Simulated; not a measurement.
## Ionic part of the dielectric constant of TlI at 5 GPa, mode by mode

These are results of DFT PBE+D3(BJ), scalar-relativistic, plane waves, PAW, not measurements. Settings: 420 eV plane-wave cutoff, Γ-centred 8×8×8 mesh, fixed occupations. No spin polarisation. Phonons by linear response, acoustic sum rule imposed.

It takes space group Pm-3m (No. 221, cubic). The conventional cell has a = 3.971 Å, b = 3.971 Å, c = 3.971 Å, α = 90.00°, β = 90.00°, γ = 90.00°. Tl (site symmetry m-3m) has 8 I at 3.44 Å as nearest neighbours. I (site symmetry m-3m) has 8 Tl at 3.44 Å as nearest neighbours.

Spin–orbit coupling is left out, which matters for heavy elements. Other phases may be more stable at this pressure. The run warned that the force constants aren't converged on this k mesh, so the frequencies and all that is formed from them are rough. The bands were filled as in an insulator; under compression the gap may have closed between mesh points.

The primitive cell has V = 62.60 Å³ and ε∞,yy = 8.740. Each polar mode adds Δε = (4.92064×10⁷/V)·S/ν² along y, with S its oscillator strength in e²/amu, ν in cm⁻¹ and V in Å³.

Problem. From these modes, find each Δε and ε0,yy.
| ν (cm⁻¹) | S_yy (e²/amu) |
| --- | --- |
| 65.4 | 0.07444 |

Solution.
```tsv
ν (cm⁻¹)	Δε
65.4	13.66
```

The sum is 13.663, so ε0,yy = 22.40; the run's tensor has 22.40.

Problem. Where do the longitudinal modes lie for a wave vector along y?

Solution. At 105 cm⁻¹. The Lyddane–Sachs–Teller product Π(ν_LO/ν_TO)² = 2.56 matches ε0/ε∞ = 2.56.

The PBE+D3(BJ) phonon run behind this took 1.9 min of wall time on one thread (processor not recorded). Command: `dft run input.yaml --threads 1 --pin off --max-ram 1228MiB --backend cpu --events-out ev --progress --plain --runs-dir out`. The program was a development build.
